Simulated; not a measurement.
The system is BeTe.

```xyz
2
Lattice="0.0000 2.7700 2.7700 2.7700 0.0000 2.7700 2.7700 2.7700 0.0000" Properties=species:S:1:pos:R:3 pbc="T T T"
Te    4.1550    4.1550    4.1550
Be    0.0000    0.0000    0.0000
```

Base run:

* Program: an electronic-structure code
* Functional: r2SCAN
* Potentials or basis: all-electron LAPW, scalar-relativistic
* Cutoff: 227 eV (chosen from the basis error)
* Basis error allowed: 0.001 eV/atom
* k mesh: 8 × 8 × 8
* Occupations: fermi-dirac, width 0.05 eV
* Spin: no spin polarisation

Its results: band gap on the k mesh 2.22 eV, indirect (least direct gap 3.97 eV); pressure 4.2 GPa.

**Question.** The run is repeated on the same cell with these changes: functional from r2SCAN to PBE. What comes out?

**Answer.** Band gap on the k mesh 1.86 eV, indirect (least direct gap 3.59 eV); pressure 4.3 GPa.

r2SCAN gives the wider gap, since meta-GGAs in the generalised Kohn-Sham scheme recover part of the derivative discontinuity.

Caveats: spin-orbit coupling is left out, which moves the levels of the heavy elements.

Wall times with 2 atoms in the input: PBE band structure, 3.6 s; r2SCAN band structure, 5.1 s. They ran on one thread of AMD EPYC 9R45 (Zen 5). This isn't a like-for-like benchmark. The hosts were shared with other jobs. The program was a development build.
